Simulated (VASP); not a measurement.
# SiO2 (Quartz) (P3_121) in VASP: settings compared

The runs below take SiO2 (Quartz) through band structure, with PBE, LDA.

Program: VASP 6.6.1. These are calculated values, not measurements. Logs are shortened: lines on timing, memory, paths and dates and some standing lists are left out, and cuts for length are marked.

## Step 1: The crystal as given

It takes space group P3_121 (No. 152, trigonal). Conventional cell: a = 4.949 Å, b = 4.949 Å, c = 5.444 Å, α = 90.00°, β = 90.00°, γ = 120.00°. Si (site symmetry 2) has 4 O at 1.62 Å as nearest neighbours. Around O (site symmetry 1) lie 2 Si at 1.62 Å.

## Step 2: Band structure, PBE

INCAR

```
  PREC = Accurate
  ENCUT = 520
  EDIFF = 1E-6
  ISMEAR = 0
  SIGMA = 0.03
  LREAL = F
  LASPH = T
  NELM = 80
  ALGO = Normal
  ISIF = 2
  LWAVE = F
  LCHARG = F
  GGA = PE
  NBANDS = 34
  KPAR = 4
```

KPOINTS

```
regular mesh
0
Gamma
  6 6 5
```

POSCAR

```
SiO2                                    
1.0
    4.9492927062      0.0000000000      0.0000000000
   -2.4746463531      4.2862132143      0.0000000000
   -0.0000000000      0.0000000000      5.4443870496
  Si              O             
     3     6
Direct
     0.5301790380990701    1.0000000000000000    0.3333333332999970
     0.0000000000000000    0.5301790380990701    0.6666666667000030
     0.4698209619009299    0.4698209619009299    0.0000000000000000
     0.1450507519331771    0.4127928090358781    0.8814986889813832
     0.5872071909641220    0.7322579428972990    0.2148320222813802
     0.2677420571027010    0.8549492480668229    0.5481653556813861
     0.4127928090358781    0.1450507519331771    0.1185013110186168
     0.7322579428972990    0.5872071909641220    0.7851679777186198
     0.8549492480668229    0.2677420571027010    0.4518346443186139
```

KPOINTS_OPT

```
explicit points
213
Reciprocal
 0.0000000000  0.0000000000  0.0000000000 1
 0.0357142857  0.0000000000  0.0000000000 1
 0.0714285714  0.0000000000  0.0000000000 1
 0.1071428571  0.0000000000  0.0000000000 1
 0.1428571429  0.0000000000  0.0000000000 1
 0.1785714286  0.0000000000  0.0000000000 1
[... 205 lines left out ...]
 0.5000000000  0.0000000000  0.0301309800 1
 0.5000000000  0.0000000000 -0.0301309800 1
```

Potentials or basis: VASP PAW PBE potentials, release 64 (Si, O).

Launch:

```bash
$ cat potpaw_PBE.64/Si/POTCAR potpaw_PBE.64/O/POTCAR > POTCAR
$ mpirun -np 4 vasp_std > vasp.out
```

OUTCAR:

```text
PREC = Accurate
   ENCUT = 520
   EDIFF = 1E-6
   ISMEAR = 0
   LREAL = F
   LASPH = T
   NELM = 80
   ISIF = 2
   GGA = PE

 ion  position               nearest neighbor table
   1  0.530  0.000  0.333-   5 1.62   9 1.62   7 1.62   6 1.62   3 3.08   3 3.08   2 3.08   2 3.08

   2  0.000  0.530  0.667-   6 1.62   8 1.62   4 1.62   9 1.62   3 3.08   3 3.08   1 3.08   1 3.08

   3  0.470  0.470  0.000-   7 1.62   4 1.62   5 1.62   8 1.62   1 3.08   1 3.08   2 3.08   2 3.08

   4  0.145  0.413  0.881-   3 1.62   2 1.62
   5  0.587  0.732  0.215-   1 1.62   3 1.62
   6  0.268  0.855  0.548-   2 1.62   1 1.62
   7  0.413  0.145  0.119-   3 1.62   1 1.62
   8  0.732  0.587  0.785-   2 1.62   3 1.62
   9  0.855  0.268  0.452-   1 1.62   2 1.62

  LATTYP: Found a hexagonal cell.
 ALAT       =     4.9492927062
 C/A-ratio  =     1.1000333528

  Lattice vectors:

 A1 = (   4.9492927062,   0.0000000000,   0.0000000000)
 A2 = (  -2.4746463531,   4.2862132143,   0.0000000000)
 A3 = (   0.0000000000,   0.0000000000,   5.4443870496)

Analysis of symmetry for initial positions (statically):
=====================================================================
 Subroutine PRICEL returns:
 Original cell was already a primitive cell.

 Routine SETGRP: Setting up the symmetry group for a
 hexagonal supercell.

 Subroutine GETGRP returns: Found  6 space group operations
 (whereof  2 operations were pure point group operations)
 out of a pool of 24 trial point group operations.

The static configuration has the point symmetry C_2 .
 The point group associated with its full space group is D_3 .

Analysis of symmetry for dynamics (positions and initial velocities):
=====================================================================
 Subroutine PRICEL returns:
 Original cell was already a primitive cell.

 Routine SETGRP: Setting up the symmetry group for a
 hexagonal supercell.

 Subroutine GETGRP returns: Found  6 space group operations
 (whereof  2 operations were pure point group operations)
 out of a pool of 24 trial point group operations.

The dynamic configuration has the point symmetry C_2 .
 The point group associated with its full space group is D_3 .

 Subroutine INISYM returns: Found  6 space group operations
 (whereof  2 operations are pure point group operations),
 and found     1 'primitive' translations

[... 108 lines left out ...]
   EDIFF  = 0.1E-05   stopping-criterion for ELM
   LREAL  =      F    real-space projection
   EDIFFG = 0.1E-04   stopping-criterion for IOM
   NSW    =      0    number of steps for IOM
   IBRION =     -1    ionic relax: 0-MD 1-quasi-New 2-CG
   NFREE  =      0    steps in history (QN), initial steepest desc. (CG)
   ISIF   =      2    stress and relaxation
   ISYM   =      2    0-nonsym 1-usesym 2-fastsym
   POTIM  = 0.5000    time-step for ionic-motion
   TEBEG  =    0.0;   TEEND  =   0.0 temperature during run
   PSTRESS=    0.0 pullay stress
   NELECT =      48.0000    total number of electrons
   NUPDOWN=      -1.0000    fix difference up-down
   EMIN   =  10.00;   EMAX   =-10.00  energy-range for DOS
   EFERMI =   0.00;   METHOD = LEGACY
   ISMEAR =     0;   SIGMA  =   0.03  broadening in eV -4-tet -1-fermi 0-gaus
   EFERMI_NEDOS =   21; number of points for ismear=-14 and -15
   IALGO  =     38    algorithm
   IMIX   =      4    mixing-type and parameters
     AMIX     =   0.40;   BMIX     =  1.00
     AMIX_MAG =   1.60;   BMIX_MAG =  1.00
  volume/ion in A,a.u.               =      12.83        86.60
  Fermi-wavevector in a.u.,A,eV,Ry     =   1.221706  2.308689 20.307578  1.492565
  Thomas-Fermi vector in A             =   2.356879
   LORBIT       =      0    0 simple, 1 ext, 2 COOP (PROOUT), +10 PAW based schemes
   GGA     = PE    functional components
   LHFCALC =     F    Hartree Fock is set to
   AEXX    =    0.0000 exact exchange contribution
   IVDW    =     0    specifies the selected vdW correction
   LEPSILON=     F    determine dielectric tensor
   LRPA    =     F    only Hartree local field effects (RPA)
 non-spin polarized calculation
 Gauss-broadening in eV      SIGMA  =   0.03
  energy-cutoff  :      520.00
  volume of cell :      115.50
 maximum number of plane-waves:      3132
 NGX is ok and might be reduce to    40
   NGX = 19   NGY = 19   NGZ = 21

 number of electron      47.9999999 magnetization

 Free energy of the ion-electron system (eV)
  ---------------------------------------------------
  ext. energy  EPLUGINS =         0.00000000
  ---------------------------------------------------
  free energy    TOTEN  =       -71.11189591 eV

  energy without entropy =      -71.11189591  energy(sigma->0) =      -71.11189591

 E-fermi :   1.0640     XC(G=0):  -9.1211

 val. band max:        0.9407858508   @ k =   0.3333   0.3333   0.0000
 cond. band min:       6.7657015759   @ k =   0.0000   0.0000   0.0000
 fundamental gap:      5.8249157251
 Fermi energy:         1.0640325924

 k-point     1 :       0.0000    0.0000    0.0000
  band No.  band energies     occupation
      1     -18.3817      2.00000
      2     -16.8955      2.00000
      3     -16.8955      2.00000
      4     -16.2672      2.00000
      5     -16.2437      2.00000
      6     -16.2437      2.00000
[... 877 lines left out ...]
     33      12.7128      0.00000
     34      12.9763      0.00000

 [... further k-points ...]
[... 5 lines left out ...]
  --------------------------------------------------------------------------------------
  -------------------------------------------------------------------------------------
  Total        1.8682241      1.8682241      1.9271001      0.0000000     -0.0000000      0.0000000
  in kB       25.9163390     25.9163390     26.7330775      0.0000000     -0.0000000      0.0000000
  external PRESSURE =      26.1885852 kB  Pullay stress =       0.0000000 kB

 VOLUME and BASIS-vectors are now :
 -----------------------------------------------------------------------------
  energy-cutoff  :      520.00
  volume of cell :      115.50
      direct lattice vectors                 reciprocal lattice vectors
     4.949292706  0.000000000  0.000000000     0.202049072  0.116653086  0.000000000
    -2.474646353  4.286213214  0.000000000     0.000000000  0.233306173  0.000000000
     0.000000000  0.000000000  5.444387050     0.000000000  0.000000000  0.183675406

 POSITION                                       TOTAL-FORCE (eV/Angst)
 -----------------------------------------------------------------------------------
      2.62401      0.00000      1.81480         0.006315      0.000000     -0.000000
     -1.31201      2.27246      3.62959        -0.003157      0.005469      0.000000
      1.16264      2.01375      0.00000        -0.003157     -0.005469      0.000000
     -0.30362      1.76932      4.79922        -0.030379     -0.070376      0.039527
      1.09418      3.13861      1.16963         0.076136      0.008879      0.039527
     -0.79056      3.66449      2.98442        -0.045758      0.061496      0.039527
      1.68408      0.62172      0.64517        -0.045758     -0.061496     -0.039527
      2.17103      2.51690      4.27476        -0.030379      0.070376     -0.039527
      3.56883      1.14760      2.45996         0.076136     -0.008879     -0.039527
 -----------------------------------------------------------------------------------
    total drift:                                0.000015      0.000026     -0.000000

  FREE ENERGIE OF THE ION-ELECTRON SYSTEM (eV)
  ---------------------------------------------------
  free  energy   TOTEN  =       -71.1118959134 eV

  energy  without entropy=      -71.1118959134  energy(sigma->0) =      -71.11189591
```

It took 77 s on 4 MPI ranks of Intel Xeon 6975P-C (Granite Rapids), shared host; peak memory 0.31 GiB.

Results:

- Free energy: -71.1119 eV
- Pressure: 2.6 GPa
- Largest force: 0.086 eV/Å
- Band gap on the k mesh: 5.82 eV, indirect (least direct gap 6.13 eV)
- Band gap along the path: 5.82 eV, indirect (least direct gap 6.11 eV)

Forces on the atoms (eV/Å):
```
Si   0.006  0.000  0.000
Si  -0.003  0.005  0.000
Si  -0.003 -0.005  0.000
O   -0.030 -0.070  0.040
O    0.076  0.009  0.040
O   -0.046  0.061  0.040
O   -0.046 -0.061 -0.040
O   -0.030  0.070 -0.040
O    0.076 -0.009 -0.040
```

Levels at the corners of the path, in eV from the valence-band top:
| point | band 20 | band 21 | band 22 | band 23 | band 24 | band 25 | band 26 | band 27 | band 28 | band 29 |
| --- | --- | --- | --- | --- | --- | --- | --- | --- | --- | --- |
| Γ | -0.99 | -0.99 | -0.69 | -0.30 | -0.30 | 5.82 | 9.18 | 9.18 | 9.63 | 9.63 |
| M | -1.08 | -1.01 | -0.75 | -0.26 | -0.04 | 8.05 | 8.82 | 9.52 | 9.56 | 10.41 |
| M | -1.08 | -1.01 | -0.75 | -0.26 | -0.04 | 8.05 | 8.82 | 9.52 | 9.56 | 10.41 |
| K | -1.19 | -1.19 | -0.42 | -0.42 | 0.00 | 8.72 | 8.72 | 9.24 | 10.22 | 10.37 |
| K | -1.19 | -1.19 | -0.42 | -0.42 | 0.00 | 8.72 | 8.72 | 9.24 | 10.22 | 10.37 |
| Γ | -0.99 | -0.99 | -0.69 | -0.30 | -0.30 | 5.82 | 9.18 | 9.18 | 9.63 | 9.63 |
| Γ | -0.99 | -0.99 | -0.69 | -0.30 | -0.30 | 5.82 | 9.18 | 9.18 | 9.63 | 9.63 |
| A | -1.48 | -1.19 | -0.22 | -0.22 | -0.09 | 7.77 | 7.77 | 8.97 | 9.60 | 9.60 |
| A | -1.48 | -1.19 | -0.22 | -0.22 | -0.09 | 7.77 | 7.77 | 8.97 | 9.60 | 9.60 |
| L | -1.11 | -0.86 | -0.83 | -0.59 | -0.18 | 8.61 | 9.15 | 9.54 | 9.72 | 10.09 |
| L | -1.11 | -0.86 | -0.83 | -0.59 | -0.18 | 8.61 | 9.15 | 9.54 | 9.72 | 10.09 |
| H | -0.92 | -0.92 | -0.75 | -0.57 | -0.57 | 8.67 | 9.63 | 9.63 | 9.93 | 9.93 |
| H | -0.92 | -0.92 | -0.75 | -0.57 | -0.57 | 8.67 | 9.63 | 9.63 | 9.93 | 9.93 |
| A | -1.48 | -1.19 | -0.22 | -0.22 | -0.09 | 7.77 | 7.77 | 8.97 | 9.60 | 9.60 |
| L | -1.11 | -0.86 | -0.83 | -0.59 | -0.18 | 8.61 | 9.15 | 9.54 | 9.72 | 10.09 |
| M | -1.08 | -1.01 | -0.75 | -0.26 | -0.04 | 8.05 | 8.82 | 9.52 | 9.56 | 10.41 |
| K | -1.19 | -1.19 | -0.42 | -0.42 | 0.00 | 8.72 | 8.72 | 9.24 | 10.22 | 10.37 |
| H | -0.92 | -0.92 | -0.75 | -0.57 | -0.57 | 8.67 | 9.63 | 9.63 | 9.93 | 9.93 |

PBE gaps usually lie below the measured ones, often by a third to a half.

## Step 3: Band structure, LDA

Edit INCAR of step 2 so:

```diff
@@ -12,3 +12,3 @@
   LCHARG = F
-  GGA = PE
+  GGA = CA
   NBANDS = 34
```

KPOINTS is that of step 2.

POSCAR is that of step 2.

KPOINTS_OPT is that of step 2.

Potentials or basis: VASP PAW LDA potentials, release 64 (Si, O).

Launch:

```bash
$ cat potpaw_LDA.64/Si/POTCAR potpaw_LDA.64/O/POTCAR > POTCAR
$ mpirun -np 4 vasp_std > vasp.out
```

OUTCAR:

```text
PREC = Accurate
   ENCUT = 520
   EDIFF = 1E-6
   ISMEAR = 0
   LREAL = F
   LASPH = T
   NELM = 80
   ISIF = 2
   GGA = CA

 ion  position               nearest neighbor table
   1  0.530  0.000  0.333-   5 1.62   9 1.62   7 1.62   6 1.62   3 3.08   3 3.08   2 3.08   2 3.08

   2  0.000  0.530  0.667-   6 1.62   8 1.62   4 1.62   9 1.62   3 3.08   3 3.08   1 3.08   1 3.08

   3  0.470  0.470  0.000-   7 1.62   4 1.62   5 1.62   8 1.62   1 3.08   1 3.08   2 3.08   2 3.08

   4  0.145  0.413  0.881-   3 1.62   2 1.62
   5  0.587  0.732  0.215-   1 1.62   3 1.62
[... 1111 lines left out ...]
  in kB      -41.9945490    -41.9945490    -42.2329269     -0.0000000      0.0000000      0.0000000
  external PRESSURE =     -42.0740083 kB  Pullay stress =       0.0000000 kB

 VOLUME and BASIS-vectors are now :
 -----------------------------------------------------------------------------
  energy-cutoff  :      520.00
  volume of cell :      115.50
      direct lattice vectors                 reciprocal lattice vectors
     4.949292706  0.000000000  0.000000000     0.202049072  0.116653086  0.000000000
    -2.474646353  4.286213214  0.000000000     0.000000000  0.233306173  0.000000000
     0.000000000  0.000000000  5.444387050     0.000000000  0.000000000  0.183675406

 POSITION                                       TOTAL-FORCE (eV/Angst)
 -----------------------------------------------------------------------------------
      2.62401      0.00000      1.81480         0.024125      0.000000      0.000000
     -1.31201      2.27246      3.62959        -0.012063      0.020893      0.000000
      1.16264      2.01375      0.00000        -0.012063     -0.020893      0.000000
     -0.30362      1.76932      4.79922         0.097743      0.169302     -0.104156
      1.09418      3.13861      1.16963        -0.195491     -0.000003     -0.104156
     -0.79056      3.66449      2.98442         0.097748     -0.169299     -0.104156
      1.68408      0.62172      0.64517         0.097748      0.169299      0.104156
      2.17103      2.51690      4.27476         0.097743     -0.169302      0.104156
      3.56883      1.14760      2.45996        -0.195491      0.000003      0.104156
 -----------------------------------------------------------------------------------
    total drift:                                0.000013      0.000022     -0.000000

  FREE ENERGIE OF THE ION-ELECTRON SYSTEM (eV)
  ---------------------------------------------------
  free  energy   TOTEN  =       -77.8754750879 eV

  energy  without entropy=      -77.8754750879  energy(sigma->0) =      -77.87547509
```

OSZICAR:

```text
N       E                     dE             d eps       ncg     rms          rms(c)
DAV:   1     0.258892063685E+03    0.25889E+03   -0.25166E+04  1844   0.130E+03
DAV:   2    -0.700585835837E+02   -0.32895E+03   -0.31932E+03  2370   0.298E+02
DAV:   3    -0.874391206652E+02   -0.17381E+02   -0.17299E+02  2326   0.715E+01
DAV:   4    -0.876294464354E+02   -0.19033E+00   -0.19013E+00  2312   0.848E+00
DAV:   5    -0.876322493682E+02   -0.28029E-02   -0.28018E-02  2352   0.101E+00    0.253E+01
DAV:   6    -0.781050663629E+02    0.95272E+01   -0.35133E+01  2168   0.312E+01    0.127E+01
DAV:   7    -0.779729852351E+02    0.13208E+00   -0.10160E+00  2264   0.492E+00    0.441E+00
DAV:   8    -0.778898606579E+02    0.83125E-01   -0.51396E-02  2302   0.161E+00    0.169E+00
DAV:   9    -0.778751181391E+02    0.14743E-01   -0.17496E-02  2296   0.946E-01    0.272E-01
DAV:  10    -0.778755294996E+02   -0.41136E-03   -0.17737E-03  2276   0.230E-01    0.978E-02
[... 65 further cycles ...]
DAV:   9    -0.782841258359E+04   -0.19588E-06     1608
       N       E                     dE             ncg
DAV:   1     0.474460546612E+04   -0.29030E+05     1640
DAV:   2    -0.258725584382E+04   -0.73319E+04     2112
DAV:   3    -0.297631118303E+04   -0.38906E+03     2080
DAV:   4    -0.298082297300E+04   -0.45118E+01     2080
DAV:   5    -0.298089846379E+04   -0.75491E-01     2062
DAV:   6    -0.298090057090E+04   -0.21071E-02     2112
DAV:   7    -0.298090063585E+04   -0.64948E-04     2048
DAV:   8    -0.298090063848E+04   -0.26226E-05     1632
DAV:   9    -0.298090063867E+04   -0.19334E-06     1464
```

Run time: 78 s. Hardware: 4 MPI ranks of Intel Xeon 6975P-C (Granite Rapids), shared host; peak memory 0.26 GiB.

Results:

* Free energy: -77.8755 eV
* Pressure: -4.2 GPa
* Largest force: 0.222 eV/Å
* Band gap on the k mesh: 5.59 eV, indirect (least direct gap 5.91 eV)
* Band gap along the path: 5.59 eV, indirect (least direct gap 5.89 eV)

Forces on the atoms (eV/Å):
```
Si   0.024  0.000  0.000
Si  -0.012  0.021  0.000
Si  -0.012 -0.021  0.000
O    0.098  0.169 -0.104
O   -0.195  0.000 -0.104
O    0.098 -0.169 -0.104
O    0.098  0.169  0.104
O    0.098 -0.169  0.104
O   -0.195  0.000  0.104
```

Levels at the corners of the path, in eV from the valence-band top:
```tsv
point	band 20	band 21	band 22	band 23	band 24	band 25	band 26	band 27	band 28	band 29
Γ	-1.00	-1.00	-0.70	-0.32	-0.32	5.59	8.88	8.88	9.35	9.35
M	-1.09	-1.03	-0.77	-0.27	-0.04	7.83	8.57	9.25	9.27	10.07
M	-1.09	-1.03	-0.77	-0.27	-0.04	7.83	8.57	9.25	9.27	10.07
K	-1.21	-1.21	-0.43	-0.43	0.00	8.48	8.48	8.99	9.94	10.05
K	-1.21	-1.21	-0.43	-0.43	0.00	8.48	8.48	8.99	9.94	10.05
Γ	-1.00	-1.00	-0.70	-0.32	-0.32	5.59	8.88	8.88	9.35	9.35
Γ	-1.00	-1.00	-0.70	-0.32	-0.32	5.59	8.88	8.88	9.35	9.35
A	-1.51	-1.22	-0.22	-0.22	-0.09	7.53	7.53	8.60	9.32	9.32
A	-1.51	-1.22	-0.22	-0.22	-0.09	7.53	7.53	8.60	9.32	9.32
L	-1.14	-0.88	-0.84	-0.60	-0.19	8.46	8.95	9.20	9.36	9.77
L	-1.14	-0.88	-0.84	-0.60	-0.19	8.46	8.95	9.20	9.36	9.77
H	-0.93	-0.93	-0.76	-0.58	-0.58	8.54	9.33	9.33	9.65	9.65
H	-0.93	-0.93	-0.76	-0.58	-0.58	8.54	9.33	9.33	9.65	9.65
A	-1.51	-1.22	-0.22	-0.22	-0.09	7.53	7.53	8.60	9.32	9.32
L	-1.14	-0.88	-0.84	-0.60	-0.19	8.46	8.95	9.20	9.36	9.77
M	-1.09	-1.03	-0.77	-0.27	-0.04	7.83	8.57	9.25	9.27	10.07
K	-1.21	-1.21	-0.43	-0.43	0.00	8.48	8.48	8.99	9.94	10.05
H	-0.93	-0.93	-0.76	-0.58	-0.58	8.54	9.33	9.33	9.65	9.65
```

LDA gaps usually lie below the measured ones, often by a third to a half.
